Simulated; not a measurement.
CdS (Hawleyite) under changes of volume

One of the cells (24.808 Å³/atom); the others are scaled copies at fixed shape and fractional positions:

```xyz
2
Lattice="0.0000 2.9165 2.9165 2.9165 0.0000 2.9165 2.9165 2.9165 0.0000" Properties=species:S:1:pos:R:3 pbc="T T T"
Cd    0.0000    0.0000    0.0000
S     4.3748    4.3748    4.3748
```

```yaml
Program: an electronic-structure code
Functional: r2SCAN
Potentials_or_basis: all-electron LAPW, scalar-relativistic
Cutoff: 246 eV (chosen from the basis error)
Basis_error_allowed: 0.001 eV/atom
k_mesh: 8 × 8 × 8
Occupations: fermi-dirac, width 0.05 eV
Spin: no spin polarisation
```

```csv
volume (Å³/atom),energy over the lowest point (meV/atom),pressure (GPa),gap on the mesh (eV)
23.319,36.78,6.2,1.74
23.815,20.37,4.4,1.69
24.312,9.11,2.9,1.65
24.808,?,?,?
25.304,0.00,0.2,1.56
25.800,1.22,-1.0,1.51
26.296,5.81,-2.0,1.47
```

What does the run at 24.808 Å³/atom give?

Energy over the lowest point 2.46 meV/atom; pressure 1.5 GPa; gap on the mesh 1.60 eV.

Worked out: A Birch-Murnaghan fit of order 3 (a polynomial in V^(-2/3)) to the other rows has its minimum at 25.38 Å³/atom with B0 = V·E''(V) = 60 GPa and B' = 4.5. It gives 2.48 meV/atom at 24.808 Å³/atom, against the run's 2.46, and -dE/dV = 1.4 GPa, against 1.5. A straight line through the other rows of the gap, of slope -2.25 eV per unit of ln V (its deformation potential), gives 1.60 eV, against the run's 1.60.

Energies are extrapolated to zero smearing.

Spin-orbit coupling on Cd is left out.

Run times: 7 timed runs behind this (r2SCAN single point; inputs of 2 atoms) needed 14 to 15 s of wall time each (median 14 s), on one thread of Arm Neoverse V1. Launch command: `dft run input.yaml --threads 1 --pin off --max-ram 3072MiB --backend cpu --events-out ev --progress --plain --runs-dir out`. The hosts were shared with other jobs. The program was a development build.
